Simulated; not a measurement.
# Br: single points about a listed cell

How do energy, forces, pressure and gap of Br change under further strains and shifts, swapped elements, distortions that keep the symmetry, other functionals? Each case is one self-consistent run.

Program: an electronic-structure code. Level of theory: DFT PBE, scalar-relativistic, plane waves, PAW. These are calculated values, not measurements.

1 further run of the same task is left out (set aside as unsound or not needed).

## (1) The system as given

It takes space group Cmce (No. 64, orthorhombic). The conventional cell has a = 6.670 Å, b = 4.480 Å, c = 8.720 Å, α = 90.00°, β = 90.00°, γ = 90.00°. Around Br (site symmetry m) lie 1 Br at 2.27 Å.

As a file:

```
CELL_PARAMETERS angstrom
3.33500 -2.24000 0.00000
3.33500 2.24000 0.00000
0.00000 0.00000 8.72000
ATOMIC_POSITIONS crystal
Br 0.13500 0.86500 0.11000
Br 0.63500 0.36500 0.39000
Br 0.86500 0.13500 0.89000
Br 0.36500 0.63500 0.61000
```

The structure comes from the Crystallography Open Database.

## (2) Functional and cell changed: PBEsol

What differs from the listed cell: strain xx, yy, zz, yz, xz, xy = +0.3, +0.3, +0.3, +0.0, +0.0, +0.0 %.

File input.yaml:

```yaml
crystal:
  lattice:
    - [3.34483825, -2.246608, 0.0]
    - [3.34483825, 2.246608, 0.0]
    - [0.0, 0.0, 8.745724]
  atoms:
    - { symbol: Br, position: [0.135, 0.865, 0.11] }
    - { symbol: Br, position: [0.635, 0.365, 0.39] }
    - { symbol: Br, position: [0.865, 0.135, 0.89] }
    - { symbol: Br, position: [0.365, 0.635, 0.61] }
basis:
  ecutwfc: 420
kpoints:
  mp_grid: { grid: [8, 8, 4] }
hamiltonian:
  xc: pbesol
scf:
  occupations: { method: gaussian, width: 0.02 }
output:
  forces: true
  stress: true
  eigenvalues: true
```

Run with:

```console
$ dft run input.yaml --threads 1 --pin off --max-ram 1331MiB --backend cpu --events-out ev --progress --plain --runs-dir out
```

What it wrote (excerpt; [...] marks lines left out):

```text
Warning: RAYON_NUM_THREADS=1 ignored (pool sized by the plan → 1); use --threads N
[...]
Pseudopotentials: kind: paw
Pseudopotential: Br, paw, valence charge 7, recommended cutoff 420 eV (normal), Br.paw
Functional definition: PBEsol
[...]
Crystal: 4 atoms, lattice volume = 131.440 Å³
Basis set: ecut = 420 eV, 2581 PW (Γ), exchange–correlation on 54×54×120 points (8 copies of the dense FFT grid, shifted against one another)
Bands: 18, of which v1, the nominal top of the filled ones, is band 14 counted from 1 (13 counted from 0)
Symmetry: 8 space group operations
Space group: Cmce (ITA 64), of the structure as read, at distance tolerance 5.1e-5 Å
k-points: 63 of 256
[...]
SCF iter   1: F=—  HF=-10945.661837 eV  |F-HF|=—  |Δ(HF+E_count)|=         —  Δρ=1.83e-3  dr2=3.79e-3  ethr=1.77e-3  ⟨swp⟩=7.0  Hψ=6933  notcnv=0
[...]
SCF iter   6: F=-10945.663882 eV  HF=-10945.663882 eV  |F-HF|=4.35e-9  |Δ(HF+E_count)|=   3.79e-7  Δρ=2.96e-6  dr2=1.07e-8  ethr=3.57e-10  ⟨swp⟩=6.2  Hψ=5983  notcnv=0
[...]
SCF converged after 6 iterations
Free energy (F): -10945.663882 eV
[...]
E sigma→0 (E₀):  -10945.663882 eV
Fermi energy:    2.701275 eV
[...]
--- Forces (eV/Å), atoms counted from 1 ---
  atom   1  Br     0.00000000    -0.42693433     0.84928221
  atom   2  Br     0.00000000    -0.42693433    -0.84928221
  atom   3  Br     0.00000000     0.42693433    -0.84928221
  atom   4  Br     0.00000000     0.42693433     0.84928221
[...]
--- Stress (GPa, compression-positive) ---
        0.190997       0.000000       0.000000
        0.000000       0.057838       0.000000
        0.000000       0.000000       1.804307
  P = ⅓ Tr σ = 0.6844 GPa (6.844 kbar)
--- Band table (eV; the first three rows and the last of 63) ---
  k-point 0: bands = ["-14.3031", "-13.9660", "-11.4088", "-10.6584", "-3.3325", "-2.1531", "-0.3932", "-0.3922", "0.0679", "0.1427", "0.8072", "1.3841", "1.7724", "1.7866", "3.5908", "4.5015", "7.5984", "8.2132"]
[...]
```

It took 15 s on 1 thread of an x86-64 CPU, shared host; peak memory 0.43 GiB.

## (3) A change within the space group

Against the listed cell: strain xx, yy, zz, yz, xz, xy = +0.5, +0.9, +2.2, +0.0, +0.0, +0.0 %; atoms moved by 0.03 Å root mean square, at most 0.03 Å.

File input.yaml:

```yaml
crystal:
  lattice:
    - [3.35017425, -2.2606976, 0.0]
    - [3.35017425, 2.2606976, 0.0]
    - [0.0, 0.0, 8.9108808]
  atoms:
    - { symbol: Br, position: [0.1340692593, 0.8659307407, 0.1065930263] }
    - { symbol: Br, position: [0.6340692593, 0.3659307407, 0.3934069737] }
    - { symbol: Br, position: [0.8659307407, 0.1340692593, 0.8934069737] }
    - { symbol: Br, position: [0.3659307407, 0.6340692593, 0.6065930263] }
basis:
  ecutwfc: 420
kpoints:
  mp_grid: { grid: [8, 8, 4] }
hamiltonian:
  xc: pbe
scf:
  occupations: { method: gaussian, width: 0.02 }
output:
  forces: true
  stress: true
  eigenvalues: true
```

Run with:

```console
$ dft run input.yaml --threads 1 --pin off --max-ram 1331MiB --backend cpu --events-out ev --progress --plain --runs-dir out
```

What it wrote (excerpt; [...] marks lines left out):

```text
Warning: RAYON_NUM_THREADS=1 ignored (pool sized by the plan → 1); use --threads N
[...]
Pseudopotentials: kind: paw
Pseudopotential: Br, paw, valence charge 7, recommended cutoff 420 eV (normal), Br.paw
Functional definition: PBE
[...]
Crystal: 4 atoms, lattice volume = 134.977 Å³
Basis set: ecut = 420 eV, 2649 PW (Γ), exchange–correlation on 60×60×120 points (8 copies of the dense FFT grid, shifted against one another)
Bands: 18, of which v1, the nominal top of the filled ones, is band 14 counted from 1 (13 counted from 0)
Symmetry: 8 space group operations
Space group: Cmce (ITA 64), of the structure as read, at distance tolerance 5.1e-5 Å
k-points: 63 of 256
[...]
SCF iter   1: F=—  HF=-11132.437584 eV  |F-HF|=—  |Δ(HF+E_count)|=         —  Δρ=1.18e-3  dr2=8.63e-4  ethr=1.77e-3  ⟨swp⟩=7.4  Hψ=7058  notcnv=0
[...]
SCF iter   6: F=-11132.439367 eV  HF=-11132.439367 eV  |F-HF|=1.06e-9  |Δ(HF+E_count)|=   1.15e-7  Δρ=1.72e-6  dr2=4.17e-9  ethr=2.99e-10  ⟨swp⟩=3.2  Hψ=5035  notcnv=0
[...]
SCF converged after 6 iterations
Free energy (F): -11132.439367 eV
[...]
E sigma→0 (E₀):  -11132.439367 eV
Fermi energy:    2.622924 eV
[...]
--- Forces (eV/Å), atoms counted from 1 ---
  atom   1  Br     0.00000000    -0.64031949     1.20122380
  atom   2  Br     0.00000000    -0.64031949    -1.20122380
  atom   3  Br    -0.00000000     0.64031949    -1.20122380
  atom   4  Br    -0.00000000     0.64031949     1.20122380
[...]
--- Stress (GPa, compression-positive) ---
        1.315321       0.000000       0.000000
        0.000000       2.296011       0.000000
        0.000000       0.000000       4.677691
  P = ⅓ Tr σ = 2.7630 GPa (27.630 kbar)
--- Band table (eV; the first three rows and the last of 63) ---
  k-point 0: bands = ["-14.4591", "-14.1965", "-11.4023", "-10.7830", "-3.4165", "-2.3480", "-0.5608", "-0.5039", "-0.1134", "-0.0611", "0.7997", "1.2188", "1.6589", "1.6589", "3.5619", "4.5008", "7.6030", "8.2164"]
[...]
```

It took 16 s on 1 thread of an x86-64 CPU, shared host; peak memory 0.44 GiB.

## (4) Variant: mp_grid.grid [5, 5, 3]

input.yaml: that of step 3 with these lines changed.

```diff
@@ -13,3 +13,3 @@
 kpoints:
-  mp_grid: { grid: [8, 8, 4] }
+  mp_grid: { grid: [5, 5, 3] }
 hamiltonian:
@@ -20,3 +20,3 @@
   forces: true
+  eigenvalues: true
   stress: true
-  eigenvalues: true
```

Run with:

```console
$ dft run input.yaml --threads 1 --pin off --max-ram 1331MiB --backend cpu --events-out ev --progress --plain --runs-dir out
```

What it wrote:

```text
Warning: RAYON_NUM_THREADS=1 ignored (pool sized by the plan → 1); use --threads N
Engine: dft, x86_64-unknown-linux-gnu
Pseudopotentials: kind: paw
Pseudopotential: Br, paw, valence charge 7, recommended cutoff 420 eV (normal), Br.paw
Functional definition: PBE
  parameter kappa = 0.804
  parameter beta = 0.06672455060314922
  exchange = pbe_x(kappa = kappa, mu = beta*pi^2/3)
  correlation = pbe_c(beta = beta)
Crystal: 4 atoms, lattice volume = 134.977 Å³
Basis set: ecut = 420 eV, 2649 PW (Γ), exchange–correlation on 60×60×120 points (8 copies of the dense FFT grid, shifted against one another)
Bands: 18, of which v1, the nominal top of the filled ones, is band 14 counted from 1 (13 counted from 0)
Symmetry: 8 space group operations
Space group: Cmce (ITA 64), of the structure as read, at distance tolerance 5.1e-5 Å
k-points: 18 of 75
Non-local potential: Br, projectors of the file, l = 0: 2, l = 1: 2, l = 2: 2
PAW form: soft (Blöchl's): semilocal exchange-correlation on the pseudo side does not see the compensation charge
PAW one-centre angular grid: Br, 110 points (default); XC on 64 Gauss nodes
Initial density: superposition of atomic densities (neutral atoms: chi_scale 0, normalization atom), corrected by the library's trained network
Initial wavefunctions: pseudopotential atomic-orbital guess
Functional: x = pbe(κ = 0.804, μ = 0.2195149727645171), c = pbe(β = 0.06672455060314922)
SCF iter   1: F=—  HF=-11132.437801 eV  |F-HF|=—  |Δ(HF+E_count)|=         —  Δρ=1.18e-3  dr2=8.71e-4  ethr=1.77e-3  ⟨swp⟩=7.4  Hψ=2062  notcnv=0
preconditioner: auto → Resta (q_TF=auto, 2.099 Å⁻¹)  ε∞=3.5  [insulator: Δε(μ)=1.900 eV  Ē_g=10.617 eV  σ=0.020 eV  W_gap=1.00  n_scr=22 (ndim 8)  ℏωp=16.9 eV  f_vac=0.000  D(μ)=0.00/eV (n_scr^D=0)  ε∞_Penn≈3.5]
SCF iter   2: F=—  HF=-11132.439059 eV  |F-HF|=—  |Δ(HF+E_count)|=   1.26e-3  Δρ=6.35e-4  dr2=2.53e-4  ethr=3.11e-6  ⟨swp⟩=2.6  Hψ=854  notcnv=0
SCF iter   3: F=—  HF=-11132.439457 eV  |F-HF|=—  |Δ(HF+E_count)|=   3.98e-4  Δρ=9.79e-5  dr2=1.12e-5  ethr=9.04e-7  ⟨swp⟩=2.1  Hψ=516  notcnv=0
SCF iter   4: F=—  HF=-11132.439498 eV  |F-HF|=—  |Δ(HF+E_count)|=   4.14e-5  Δρ=3.35e-5  dr2=1.52e-6  ethr=4.02e-8  ⟨swp⟩=3.0  Hψ=645  notcnv=0
iter 5 did not close the SCF: its close was put off for the readings that it lacked (scf_convergence_deferred on its scf_iter line)
SCF iter   5: F=-11132.439500 eV  HF=-11132.439500 eV  |F-HF|=8.52e-8  |Δ(HF+E_count)|=   1.39e-6  Δρ=7.36e-6  dr2=7.38e-8  ethr=5.43e-9  ⟨swp⟩=2.4  Hψ=542  notcnv=0
SCF iter   6: F=-11132.439500 eV  HF=-11132.439500 eV  |F-HF|=1.02e-9  |Δ(HF+E_count)|=   9.94e-8  Δρ=1.63e-6  dr2=3.61e-9  ethr=2.63e-10  ⟨swp⟩=3.2  Hψ=1439  notcnv=0
SCF 1 converged in 6 iterations: F = -11132.439500 eV  dr2 = 3.61e-9
SCF converged after 6 iterations
Free energy (F): -11132.439500 eV
Harris-Foulkes:  -11132.439500 eV  (|F-HF|=1.02e-9)
Internal energy: -11132.439500 eV  (E = F + TS)
E sigma→0 (E₀):  -11132.439500 eV
Fermi energy:    2.610558 eV
--- Per-component energies (eV) ---
  E_band       = -111.195986
  E_kinetic    = 529.217090
  E_local      = -950.534606  (includes V_loc(G=0)·N_el)
  E_nonlocal   = 281.636098
  E_hartree    = 242.056551
  E_xc         = -1052.888163
  E_vxc        = -407.896707  (∫ρ·V_xc dr)
  E_paw        = -8987.905119  (= ΣΔE_a)
  E_vpaw       = -47.730589  (= ΣTr[D̂ρ^β])
  E_aug_tail   = -0.000000  (compensation charges beyond the density's cutoff)
  E_ewald      = -1194.021350
  E_smearing   = -0.000000  (= −TS)
  E_closure    = 0.000000  (closes the sum)
  Σ components = -11132.439500   (vs F -11132.439500, Δ=0.00e0)
--- Forces (eV/Å), atoms counted from 1 ---
  atom   1  Br    -0.00000000    -0.64001780     1.20085892
  atom   2  Br    -0.00000000    -0.64001780    -1.20085892
  atom   3  Br    -0.00000000     0.64001780    -1.20085892
  atom   4  Br    -0.00000000     0.64001780     1.20085892
  max |Σ_I F_I| component: 1.11e-16 eV/Å
--- Stress (GPa, compression-positive) ---
        1.311047       0.000000       0.000000
        0.000000       2.296325       0.000000
        0.000000       0.000000       4.677836
  P = ⅓ Tr σ = 2.7617 GPa (27.617 kbar)
--- Band table (eV; the first three rows and the last of 18) ---
  k-point 0: bands = ["-14.4591", "-14.1966", "-11.4023", "-10.7831", "-3.4165", "-2.3480", "-0.5608", "-0.5040", "-0.1134", "-0.0612", "0.7997", "1.2188", "1.6588", "1.6589", "3.5618", "4.5007", "7.6030", "8.2164"]
  k-point 1: bands = ["-14.4002", "-14.2698", "-11.2455", "-10.9371", "-3.1899", "-2.6758", "-0.3973", "-0.3709", "-0.1005", "-0.0744", "0.7708", "1.0155", "1.6590", "1.6590", "3.7174", "4.1691", "7.9947", "8.3342"]
  k-point 2: bands = ["-14.3793", "-14.1624", "-11.3438", "-10.8475", "-3.4028", "-2.5130", "-1.0143", "-0.9263", "-0.3234", "-0.2736", "1.0912", "1.3156", "1.5062", "1.5355", "3.6456", "4.4117", "8.4344", "8.7595"]
  k-point 17: bands = ["-14.1614", "-14.0819", "-11.1078", "-10.9362", "-3.0904", "-2.8375", "-1.8070", "-1.5295", "-1.1654", "-0.9258", "0.7560", "0.8686", "1.2026", "1.2932", "3.8360", "4.0679", "9.5367", "9.8584"]
```

It took 5.4 s on 1 thread of an x86-64 CPU, shared host; peak memory 0.36 GiB.

| run | ending | energy change | pressure (GPa) | gap (eV) | force (eV/Å) | cycles | time |
| --- | --- | --- | --- | --- | --- | --- | --- |
| step 3 | converged | 0 | 2.8 | 1.88 | 1.36 | 6 | 16 s |
| variant | converged | 0.0 meV/atom | 2.8 | 1.90 | 1.36 | 6 | 5.4 s |

Changing the k-point mesh moves the energy by 0.0 meV/atom, and the gap on the mesh goes from 1.88 to 1.90 eV. Sampling errors of the energy have no fixed sign. A gap read on a mesh depends on which points the mesh holds, and a coarse mesh shifts the density too. Cost: 5.4 s against 16 s.

## (5) A change within the space group

Against the listed cell: strain xx, yy, zz, yz, xz, xy = +7.2, +5.4, -2.7, +0.0, +0.0, +0.0 %; atoms moved by 0.25 Å root mean square, at most 0.25 Å.

File input.yaml:

```yaml
crystal:
  lattice:
    - [3.57515335, -2.3604448, 0.0]
    - [3.57515335, 2.3604448, 0.0]
    - [0.0, 0.0, 8.4836008]
  atoms:
    - { symbol: Br, position: [0.1710677292, 0.8289322708, 0.1318765732] }
    - { symbol: Br, position: [0.6710677292, 0.3289322708, 0.3681234268] }
    - { symbol: Br, position: [0.8289322708, 0.1710677292, 0.8681234268] }
    - { symbol: Br, position: [0.3289322708, 0.6710677292, 0.6318765732] }
basis:
  ecutwfc: 420
kpoints:
  mp_grid: { grid: [8, 8, 4] }
hamiltonian:
  xc: pbe
scf:
  occupations: { method: gaussian, width: 0.02 }
output:
  forces: true
  stress: true
  eigenvalues: true
```

Run with:

```console
$ dft run input.yaml --threads 1 --pin off --max-ram 1331MiB --backend cpu --events-out ev --progress --plain --runs-dir out
```

What it wrote (excerpt; [...] marks lines left out):

```text
Warning: RAYON_NUM_THREADS=1 ignored (pool sized by the plan → 1); use --threads N
[...]
Pseudopotentials: kind: paw
Pseudopotential: Br, paw, valence charge 7, recommended cutoff 420 eV (normal), Br.paw
Functional definition: PBE
[...]
Crystal: 4 atoms, lattice volume = 143.185 Å³
Basis set: ecut = 420 eV, 2773 PW (Γ), exchange–correlation on 60×60×120 points (8 copies of the dense FFT grid, shifted against one another)
Bands: 18, of which v1, the nominal top of the filled ones, is band 14 counted from 1 (13 counted from 0)
Symmetry: 8 space group operations
Space group: Cmce (ITA 64), of the structure as read, at distance tolerance 5.2e-5 Å
k-points: 63 of 256
[...]
SCF iter   1: F=—  HF=-11131.983268 eV  |F-HF|=—  |Δ(HF+E_count)|=         —  Δρ=1.99e-3  dr2=3.85e-3  ethr=1.77e-3  ⟨swp⟩=8.3  Hψ=6844  notcnv=0
[...]
SCF iter   6: F=-11131.983343 eV  HF=-11131.983343 eV  |F-HF|=4.33e-9  |Δ(HF+E_count)|=   5.95e-8  Δρ=1.51e-6  dr2=3.35e-9  ethr=1.21e-10  ⟨swp⟩=3.3  Hψ=4792  notcnv=0
[...]
SCF converged after 6 iterations
Free energy (F): -11131.983343 eV
[...]
E sigma→0 (E₀):  -11131.983343 eV
Fermi energy:    1.197603 eV
[...]
--- Forces (eV/Å), atoms counted from 1 ---
  atom   1  Br     0.00000000     0.69943260    -0.83695600
  atom   2  Br     0.00000000     0.69943260     0.83695600
  atom   3  Br     0.00000000    -0.69943260     0.83695600
  atom   4  Br     0.00000000    -0.69943260    -0.83695600
[...]
--- Stress (GPa, compression-positive) ---
        0.907787       0.000000       0.000000
        0.000000      -5.188992       0.000000
        0.000000       0.000000      -6.217456
  P = ⅓ Tr σ = -3.4996 GPa (-34.996 kbar)
--- Band table (eV; the first three rows and the last of 63) ---
  k-point 0: bands = ["-13.7873", "-12.9582", "-12.7921", "-11.7847", "-2.4990", "-2.1861", "-1.0336", "-0.6527", "-0.6448", "-0.1435", "0.1436", "0.4629", "0.5483", "0.6360", "1.8871", "1.8913", "7.0760", "8.2211"]
[...]
```

It took 18 s on 1 thread of an x86-64 CPU, shared host; peak memory 0.44 GiB.

[end of part 1 of 2]
